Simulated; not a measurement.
# One relaxed cell of Cs2Hg3I8 at several levels

A database entry relaxed whole under r2SCAN at zero pressure (Cm, No. 8):

```xyz
13
Lattice="3.7559 -11.1687 -0.0589 3.7559 11.1687 -0.0589 -2.5152 0.0000 7.5010" Properties=species:S:1:pos:R:3 pbc="T T T"
Cs    5.3748   -2.9876    3.0258
Cs    5.3748    2.9876    3.0258
Hg    1.7628   -4.2871    5.8604
Hg    1.7628    4.2871    5.8604
Hg    2.6940    0.0000    6.5810
I     0.7451    6.8222    6.8800
I     0.7451   -6.8222    6.8800
I     7.0275    0.0000    1.0992
I     2.9394    0.0000    3.8747
I     0.6338   -2.1254    7.2389
I     0.6338    2.1254    7.2389
I     1.5985   -4.2745    3.1215
I     1.5985    4.2745    3.1215
```

Its volume is 48.15 Å³ an atom, +6.5 % against the entry's 45.23, a measured cell (2008, 294 K).

Single points on this cell with plane-wave PAW DFT (r2SCAN 500 eV, hybrids 420 eV; fermi-dirac occupations of width 0.020 eV; no moments): r2SCAN on a 4×4×4 Γ-centred mesh; r2SCAN with spin-orbit coupling on a 2×2×2 Γ-centred mesh.

Problem. How do gap, pressure and charges move from level to level?

Solution. The runs give:

| level | gap (eV), or kind | pressure (GPa) | Bader charge of Cs (e) | Bader charge of Hg (e) | Bader charge of I (e) |
| --- | --- | --- | --- | --- | --- |
| r2SCAN | 2.12 | 0.0 | +0.85 | +0.43 | -0.37 |
| r2SCAN with spin-orbit coupling | 1.86 | -0.1 | +0.85 | +0.40 | -0.36 |

Under r2SCAN the gap is 2.12 eV, over mesh and band path. Spin-orbit coupling moves the r2SCAN gap by -0.26 eV.

Caveats: the relaxation kept the start's symmetry; the relaxed cell lies far from the entry, by an error of the functional or of the entry; pressure is positive in compression.

Run times: 3 timed runs behind this (inputs of 13 atoms) took 6.6 to 25 min of wall time each, on 4 threads of Intel Xeon Platinum 8488C (Sapphire Rapids). Launch command: `dft run input.yaml --threads 4 --pin off --max-ram 10240MiB --backend cpu --events-out ev --progress --plain --runs-dir out`. The hosts were shared with other jobs. The program was a development build.
